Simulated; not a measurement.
# Ta2O5 (Pmmm): further runs

The runs below take Ta2O5 through relaxation of cell and atoms, single point, with PBEsol, BLYP, PBE.

All numbers are computed with an electronic-structure code; they aren't measurements. Logs are shortened: lines on timing, memory, paths and dates and some standing lists are left out, and cuts for length are marked.

### Step 1. The structure

The structure is orthorhombic, space group Pmmm (No. 47). The conventional cell has a = 3.677 Å, b = 3.897 Å, c = 6.217 Å, α = 90.00°, β = 90.00°, γ = 90.00°. Around Ta (site symmetry mmm) lie 6 O at 1.84 to 1.98 Å. Around Ta (site symmetry mmm) lie 6 O at 1.95 to 2.16 Å. Around O (site symmetry mmm) lie 2 Ta at 1.95 Å. O (site symmetry mmm) is surrounded by 2 Ta at 1.84 Å. O (site symmetry mmm) is surrounded by 2 Ta at 1.95 Å. O (site symmetry mm2) has 3 Ta at 1.98 to 2.16 Å and 1 O at 2.25 Å as nearest neighbours.

### Step 2. Relaxation of cell and atoms, PBEsol

input.yaml reads:

```yaml
crystal:
  lattice:
    - [3.677, 0.0, 0.0]
    - [0.0, 3.897, 0.0]
    - [0.0, 0.0, 6.217]
  atoms:
    - { symbol: Ta, position: [0.0, 0.0, 0.0] }
    - { symbol: Ta, position: [0.5, 0.0, 0.5] }
    - { symbol: O, position: [0.0, 0.5, 0.0] }
    - { symbol: O, position: [0.5, 0.0, 0.0] }
    - { symbol: O, position: [0.5, 0.5, 0.5] }
    - { symbol: O, position: [0.0, 0.0, 0.681] }
    - { symbol: O, position: [0.0, 0.0, 0.319] }
hamiltonian:
  xc: pbesol
  pseudopotentials: { kind: paw }
kpoints:
  mp_grid: { grid: [7, 7, 5] }
scf:
  occupations: { method: fermi_dirac, width: 0.05 }
output:
  forces: true
  stress: true
  eigenvalues: true
relax:
  f_tol: 0.01
  max_steps: 40
  cell: { stress_tol: 0.05 }
```

Potentials or basis: built-in PAW.

Command:

```console
dft run input.yaml --threads 4 --pin off --max-ram 11264MiB --backend cpu --events-out ev --progress --plain --runs-dir out
```

Output:

```text
Warning: RAYON_NUM_THREADS=4 ignored (pool sized by the plan → 4); use --threads N
Engine: dft, aarch64-unknown-linux-gnu
Pseudopotentials: kind: paw
Pseudopotential: Ta, paw, valence charge 13, recommended cutoff 420 eV (normal), Ta.paw
Pseudopotential: O, paw, valence charge 6, recommended cutoff 420 eV (normal), O.paw
Functional definition: PBEsol
  exchange = pbesol_x
  correlation = pbesol_c
Crystal: 7 atoms, lattice volume = 89.085 Å³
Basis set: ecut = 420 eV, 1749 PW (Γ), exchange–correlation on 50×54×90 points (8 copies of the dense FFT grid, shifted against one another)
Bands: 35, of which v1, the nominal top of the filled ones, is band 28 counted from 1 (27 counted from 0)
Symmetry: 8 space group operations
Space group: Pmmm (ITA 47), of the structure as read, at distance tolerance 4.5e-5 Å
k-points: 48 of 245
Non-local potential: Ta, projectors of the file, l = 0: 3, l = 1: 2, l = 2: 2, l = 3: 1
Non-local potential: O, projectors of the file, l = 0: 2, l = 1: 2, l = 2: 1
PAW form: soft (Blöchl's): semilocal exchange-correlation on the pseudo side does not see the compensation charge
PAW frozen core: Ta, regenerated for the run's functional, and the local potential with it (the file was generated under x = pbe(κ = 0.804, μ = 0.2195149727645171), c = pbe(β = 0.06672455060314922))
PAW frozen core: O, regenerated for the run's functional, and the local potential with it (the file was generated under x = pbe(κ = 0.804, μ = 0.2195149727645171), c = pbe(β = 0.06672455060314922))
PAW one-centre angular grid: Ta, 590 points (default); XC on 64 Gauss nodes
PAW one-centre angular grid: O, 110 points (default); XC on 64 Gauss nodes
Initial density: superposition of atomic densities (neutral atoms: chi_scale 0, normalization atom), corrected by the library's trained network
Initial wavefunctions: pseudopotential atomic-orbital guess
Functional: x = pbesol(κ = 0.804, μ = 0.12345679012345678), c = pbesol(β = 0.046)
SCF iter   1: F=—  HF=-22422.215047 eV  |F-HF|=—  |Δ(HF+E_count)|=         —  Δρ=1.55e-2  dr2=1.64e-1  ethr=1.77e-3  ⟨swp⟩=5.9  Hψ=6994  notcnv=0  defer=6
preconditioner: auto → Resta (q_TF=auto, 2.525 Å⁻¹)  ε∞=6.4  [insulator: Δε(μ)=0.357 eV  Ē_g=10.698 eV  σ=0.050 eV  W_gap=0.94  n_scr=20 (ndim 8)  ℏωp=24.9 eV  f_vac=0.093  D(μ)=0.10/eV (n_scr^D=0)  ε∞_Penn≈6.4]
SCF iter   2: F=—  HF=-22422.180721 eV  |F-HF|=—  |Δ(HF+E_count)|=   3.43e-2  Δρ=4.87e-3  dr2=2.53e-2  ethr=2.92e-4  ⟨swp⟩=2.0  Hψ=3100  notcnv=0  defer=48
SCF iter   3: F=—  HF=-22422.176965 eV  |F-HF|=—  |Δ(HF+E_count)|=   3.76e-3  Δρ=2.56e-3  dr2=6.37e-3  ethr=4.51e-5  ⟨swp⟩=2.0  Hψ=2333  notcnv=0  defer=48
SCF iter   4: F=—  HF=-22422.176175 eV  |F-HF|=—  |Δ(HF+E_count)|=   7.90e-4  Δρ=1.12e-3  dr2=1.04e-3  ethr=1.14e-5  ⟨swp⟩=2.4  Hψ=2524  notcnv=0  defer=48
SCF iter   5: F=—  HF=-22422.176048 eV  |F-HF|=—  |Δ(HF+E_count)|=   1.27e-4  Δρ=3.32e-4  dr2=1.13e-4  ethr=1.86e-6  ⟨swp⟩=2.0  Hψ=2505  notcnv=0  defer=48
SCF iter   6: F=—  HF=-22422.176074 eV  |F-HF|=—  |Δ(HF+E_count)|=   2.62e-5  Δρ=1.14e-4  dr2=1.50e-5  ethr=2.02e-7  ⟨swp⟩=2.1  Hψ=2452  notcnv=0  defer=48
SCF iter   7: F=—  HF=-22422.176136 eV  |F-HF|=—  |Δ(HF+E_count)|=   6.15e-5  Δρ=1.01e-4  dr2=7.93e-6  ethr=2.68e-8  ⟨swp⟩=2.0  Hψ=2751  notcnv=0  defer=48
SCF iter   8: F=—  HF=-22422.176136 eV  |F-HF|=—  |Δ(HF+E_count)|=   3.12e-8  Δρ=1.72e-5  dr2=2.88e-7  ethr=1.42e-8  ⟨swp⟩=2.0  Hψ=2489  notcnv=0  defer=48
SCF iter   9: F=-22422.176136 eV  HF=-22422.176136 eV  |F-HF|=6.94e-9  |Δ(HF+E_count)|=   2.83e-7  Δρ=6.35e-6  dr2=3.84e-8  ethr=1.79e-10  ⟨swp⟩=8.8  Hψ=6278  notcnv=0
SCF 1 converged in 9 iterations: F = -22422.176136 eV  dr2 = 3.84e-8
relax step   1: F+E_penalty+E_count = -22422.17613584 eV  Δ(F+E_penalty+E_count) = +0.000e0 eV  max|allowed force component| = 8.287e-1 eV/Å  Δτ_max = 0.0000 Å  P = +2.627 GPa  Ω = 89.085 Å³  (9 SCF iters, dr2 threshold 1.00e-7 eV, accepted)
[... 20 lines left out ...]
relax step   7: F+E_penalty+E_count = -22422.30762505 eV  Δ(F+E_penalty+E_count) = +3.130e-4 eV  max|allowed force component| = 1.277e-3 eV/Å  Δτ_max = 0.0004 Å  P = +0.020 GPa  Ω = 91.099 Å³  energy of the carried Pulay correction = -5.769e-4 eV  (4 SCF iters, dr2 threshold 6.99e-7 eV, accepted)
[... 11 lines left out ...]
relax step   8: F+E_penalty+E_count = -22422.30820359 eV  Δ(F+E_penalty+E_count) = -5.785e-4 eV  max|allowed force component| = 1.216e-3 eV/Å  Δτ_max = 0.0000 Å  P = +0.024 GPa  Ω = 91.099 Å³  stress off target by 4.56e-2 GPa  SCF on the basis re-selected at this cell (its energy is not comparable with the rows above)  (8 SCF iters)
basis re-selected at this cell: Δ(F+E_penalty+E_count) = -5.785e-4 eV, ΔP = +0.004 GPa vs the last step (what re-selecting the basis moved, of the pressure what is left beyond the Pulay correction that the steps carried, after the strain that the cell walked since its last selection, with what the two solves' SCF thresholds leave and, on support functions, any second-order correction that the steps lacked; it is no measure of the basis error at this ecutwfc). This SCF's stress stands 4.56e-2 GPa from its target on what of the cell is left free (relax.cell.stress_tol is 5.00e-2 GPa) and its largest allowed force component is 1.22e-3 eV/Å (relax.f_tol is 1.00e-2 eV/Å): within both
SCF converged after 8 iterations
Free energy (F): -22422.308204 eV
Harris-Foulkes:  -22422.308204 eV  (|F-HF|=7.28e-12)
Internal energy: -22422.307668 eV  (E = F + TS)
E sigma→0 (E₀):  -22422.307936 eV
Entropy (-TS):   -0.000535 eV (-0.076 meV/atom)
Fermi energy:    8.911059 eV
--- Per-component energies (eV) ---
  E_band       = -497.475734
  E_kinetic    = 1596.558615
  E_local      = -3783.861875  (includes V_loc(G=0)·N_el)
  E_nonlocal   = 274.929007
  E_hartree    = 1346.256735
  E_xc         = -793.386936
  E_vxc        = -868.514630  (∫ρ·V_xc dr)
  E_paw        = -17307.176213  (= ΣΔE_a)
  E_vpaw       = -409.113114  (= ΣTr[D̂ρ^β])
  E_aug_tail   = 0.012761  (compensation charges beyond the density's cutoff)
  E_ewald      = -3756.243495
  E_core_change = 0.603732  (= ΣΔE_core)
  E_smearing   = -0.000535  (= −TS)
  E_closure    = -0.000000  (closes the sum)
  Σ components = -22422.308204   (vs F -22422.308204, Δ=0.00e0)
--- Forces (eV/Å), atoms counted from 1 ---
  atom   1  Ta     0.00000000     0.00000000     0.00000000
  atom   2  Ta     0.00000000     0.00000000     0.00000000
  atom   3  O      0.00000000     0.00000000     0.00000000
  atom   4  O     -0.00000000     0.00000000     0.00000000
  atom   5  O      0.00000000     0.00000000     0.00000000
  atom   6  O     -0.00000000     0.00000000    -0.00121570
  atom   7  O      0.00000000    -0.00000000     0.00121570
  max |Σ_I F_I| component: 3.35e-30 eV/Å
--- Stress (GPa, compression-positive) ---
        0.010568       0.000000       0.000000
        0.000000       0.015979       0.000000
        0.000000       0.000000       0.045591
  P = ⅓ Tr σ = 0.0240 GPa (0.240 kbar)
--- Band table (eV; the first three rows and the last of 48) ---
  k-point 0: bands = ["-61.2227", "-58.7495", "-27.7944", "-27.5558", "-27.4251", "-25.6488", "-25.4776", "-25.2705", "-10.4242", "-10.0178", "-9.6921", "-8.3617", "-8.3415", "1.8006", "2.8487", "4.8744", "4.9224", "5.0426", "5.5452", "5.7876", "5.9945", "6.3567", "6.6725", "6.8539", "7.0793", "7.7240", "7.8893", "8.0301", "9.1723", "9.6060", "9.9971", "10.8274", "11.0571", "12.0951", "13.3920"]
[... 3 lines left out ...]
--- Relaxed structure (6 steps of the walk, 6 accepted, 2 SCFs on fresh bases) ---
  F+E_penalty+E_count = -22422.30820359 eV   max|allowed force component| = 1.216e-3 eV/Å   (the final SCF, on the basis selected at the relaxed cell)
  cell:  # Å, volume = 91.0993 Å³
    - [3.6700843001314136, 6.7807831985178805e-84, -7.135532484283597e-34]
    - [7.18648684379227e-84, 3.858985815536442, 4.306255538432352e-34]
    - [-1.4745391369455005e-33, 6.8698975320590025e-34, 6.432295145473701]
  atoms:
    - { symbol: Ta, position: [-7.276783548825025e-34, 0.0, 3.9238457263831065e-20] }
    - { symbol: Ta, position: [0.5, -1.0691058840368783e-50, 0.5] }
    - { symbol: O, position: [-5.720955874866138e-34, 0.5, 3.9238457263831185e-20] }
    - { symbol: O, position: [0.5, -1.1591269220898192e-69, 3.923845726383118e-20] }
    - { symbol: O, position: [0.5, 0.5, 0.5] }
    - { symbol: O, position: [3.4322790614937476e-34, 0.0, 0.6792577035236979] }
    - { symbol: O, position: [3.6941386004285074e-34, 0.0, 0.3207422964763023] }
```

It took 21 s on 4 threads of Arm Neoverse V2, shared host; peak memory 0.46 GiB.

What came out:

| Property | Result |
| --- | --- |
| Free energy | -22422.3082 eV |
| Relaxed volume | 13.01 Å³/atom |
| Relaxed cell | a = 3.670 Å, b = 3.859 Å, c = 6.432 Å, α = 90.00°, β = 90.00°, γ = 90.00° |
| Space group after relaxing (to 0.05 Å) | Pmmm (No. 47) |
| Energy gained by relaxing | 18.9 meV/atom |
| Ionic steps | 8 |
| Pressure after relaxing | 0.0 GPa |
| Band gap on the k mesh | 0.47 eV, indirect (least direct gap 0.68 eV) |

The path:
```tsv
step	energy change (eV)	largest force (eV/Å)	volume (Å³)
1	0.0000	0.8287	89.09
2	-0.1117	0.4314	90.86
3	-0.1193	0.0377	90.85
4	-0.1194	0.0069	90.96
5	-0.1194	0.0004	90.97
6	-0.1318	0.0005	90.97
7	-0.1315	0.0013	91.10
8	-0.1321	0.0012	91.10
```

Final structure:
```
Ta O
1.0
     3.67008    0.00000    0.00000
     0.00000    3.85899    0.00000
     0.00000    0.00000    6.43230
Ta O
2 5
Cartesian
  0.0000 0.0000 0.0000
  1.8350 0.0000 3.2161
  0.0000 1.9295 0.0000
  1.8350 0.0000 0.0000
  1.8350 1.9295 3.2161
  0.0000 0.0000 4.3692
  0.0000 0.0000 2.0631
```

Caveat: odd divisions of the mesh miss points on the zone boundary, where band edges often lie, so the gap on the mesh can be too wide; the plane-wave basis is chosen anew once the cell has moved, so the energies of steps on either side of that aren't comparable; the pressure holds a Pulay correction of +0.7 GPa for the finite cutoff; spin-orbit coupling is left out, which moves the levels of the heavy elements; the PAW data sets come from PBE, with cores solved anew for the run's functional, which leaves a small shift of forces and pressure. A k mesh can miss the band edges.

### Step 3. Relaxation of cell and atoms, BLYP

input.yaml: that of step 2 with these lines changed.

```diff
@@ -14,3 +14,3 @@
 hamiltonian:
-  xc: pbesol
+  xc: blyp
   pseudopotentials: { kind: paw }
```

Potentials or basis: built-in PAW.

Command:

```console
dft run input.yaml --threads 4 --pin off --max-ram 11264MiB --backend cpu --events-out ev --progress --plain --runs-dir out
```

Wall time 25 s (4 threads of Arm Neoverse V2, shared host); peak memory 0.47 GiB.

Results (log left out):

```yaml
Free_energy: -22765.5976 eV
Relaxed_volume: 13.69 Å³/atom
Relaxed_cell: a = 3.711 Å, b = 3.908 Å, c = 6.609 Å, α = 90.00°, β = 90.00°, γ = 90.00°
Space_group_after_relaxing_to_0.05_Å: Pmmm (No. 47)
Energy_gained_by_relaxing: 57.3 meV/atom
Ionic_steps: 9
Pressure_after_relaxing: 0.0 GPa
Band_gap_on_the_k_mesh: 0.43 eV, indirect (least direct gap 0.65 eV)
```

Step by step:
```
step  energy change (eV)  largest force (eV/Å)  volume (Å³)
   1              0.0000                0.8326        89.09
   2             -0.3246                0.6128        95.30
   3             -0.3421                0.1477        95.27
   4             -0.3462                0.0176        95.26
   5             -0.3461                0.0023        95.29
   6             -0.3985                0.0014        95.29
   7             -0.3986                0.0016        95.73
   8             -0.3982                0.0004        95.84
   9             -0.4009                0.0005        95.84
```

Final structure:
```xyz
7
Lattice="3.7109 0.0000 0.0000 0.0000 3.9078 0.0000 0.0000 0.0000 6.6087" Properties=species:S:1:pos:R:3 pbc="T T T"
Ta    0.0000    0.0000    0.0000
Ta    1.8555    0.0000    3.3043
O     0.0000    1.9539    0.0000
O     1.8555    0.0000    0.0000
O     1.8555    1.9539    3.3043
O     0.0000    0.0000    4.4950
O     0.0000    0.0000    2.1137
```

Levels at points of the mesh, in eV from the valence-band top:
```
           k point  band 25  band 26  band 27  band 28  band 29  band 30  band 31  band 32
(0.00, 0.00, 0.00)    -1.57    -0.94    -0.84    -0.61     0.44     0.95     1.23     2.14
```

Caveat: odd divisions of the mesh miss points on the zone boundary, where band edges often lie, so the gap on the mesh can be too wide; the plane-wave basis is chosen anew once the cell has moved, so the energies of steps on either side of that aren't comparable; the pressure holds a Pulay correction of +0.8 GPa for the finite cutoff; spin-orbit coupling is left out, which moves the levels of the heavy elements; the PAW data sets come from PBE, with cores solved anew for the run's functional, which leaves a small shift of forces and pressure. BLYP gives volumes clearly too large for solids.

### Step 4. Single point, PBE

input.yaml: that of step 3 with these lines changed.

```diff
@@ -14,6 +14,6 @@
 hamiltonian:
-  xc: blyp
+  xc: pbe
   pseudopotentials: { kind: paw }
 kpoints:
-  mp_grid: { grid: [7, 7, 5] }
+  mp_grid: { grid: [4, 4, 3] }
 scf:
@@ -24,5 +24,5 @@
   eigenvalues: true
-relax:
-  f_tol: 0.01
-  max_steps: 40
-  cell: { stress_tol: 0.05 }
+  write_density: true
+  write_potential: true
+  elf: true
+  volumetric_format: npy
```

Command:

```console
dft run input.yaml --threads 4 --pin off --max-ram 11264MiB --backend cpu --events-out ev --progress --plain --runs-dir out
```

Wall time 1.6 s (4 threads of Arm Neoverse V2, shared host); peak memory 0.4 GiB.

It converged, with:

| Property | Result |
| --- | --- |
| Free energy | -22706.6993 eV |
| Pressure | 8.6 GPa |
| Largest force | 0.833 eV/Å |
| Band gap on the k mesh | 0.24 eV, indirect (least direct gap 0.40 eV) |

Forces in eV/Å, atoms in the order of the input:
```
Ta   0.000  0.000  0.000
Ta   0.000  0.000  0.000
O    0.000  0.000  0.000
O    0.000  0.000  0.000
O    0.000  0.000  0.000
O    0.000  0.000 -0.833
O    0.000  0.000  0.833
```

Stress tensor (GPa, compression positive):
```
 9.28  0.00  0.00
 0.00 -0.72  0.00
 0.00  0.00 17.35
```

Levels at points of the mesh, in eV from the valence-band top:
| k point | band 25 | band 26 | band 27 | band 28 | band 29 | band 30 | band 31 | band 32 |
| --- | --- | --- | --- | --- | --- | --- | --- | --- |
| (0.00, 0.00, 0.00) | -1.57 | -0.89 | -0.82 | -0.64 | 0.38 | 0.80 | 1.15 | 2.22 |
| (0.00, -0.50, 0.00) | -2.46 | -1.74 | -1.36 | -0.79 | 0.61 | 2.27 | 3.70 | 3.74 |
| (-0.50, 0.00, 0.00) | -2.15 | -1.53 | -1.20 | -1.14 | 0.24 | 0.35 | 2.38 | 3.34 |
| (-0.50, -0.50, 0.00) | -2.30 | -1.73 | -0.83 | 0.00 | 0.40 | 3.32 | 3.37 | 4.26 |

Caveat: the k mesh is coarse (spacing up to 0.43 Å⁻¹), so the values aren't converged; odd divisions of the mesh miss points on the zone boundary, where band edges often lie, so the gap on the mesh can be too wide; the pressure holds a Pulay correction of +0.7 GPa for the finite cutoff; spin-orbit coupling is left out, which moves the levels of the heavy elements.

### Step 5. Overview

```tsv
task	level	cell	k mesh	mesh quality	gap on the mesh (eV)	pressure (GPa)	relaxed volume (Å³/atom)
relaxation of cell and atoms	PBEsol	relaxed	7 × 7 × 5	not flagged	0.47	0.0	13.01
relaxation of cell and atoms	BLYP	relaxed	7 × 7 × 5	not flagged	0.43	0.0	13.69
single point	PBE	as given	4 × 4 × 3	coarse	0.24	8.6	-
```

Alike in all rows: potentials or basis built-in PAW; no spin polarisation; cutoff (eV) 420; smearing fermi-dirac 0.05 eV.

Caveats: some runs use coarse meshes; odd divisions of the mesh miss points on the zone boundary, where band edges often lie, so the gap on the mesh can be too wide; spin-orbit coupling is left out, which moves the levels of the heavy elements; the plane-wave basis is chosen anew once the cell has moved, so the energies of steps on either side of that aren't comparable (some runs); the PAW data sets come from PBE, with cores solved anew for the run's functional, which leaves a small shift of forces and pressure (some runs).

Total energies depend on the potentials used, so only differences within one code and one set of settings carry meaning.
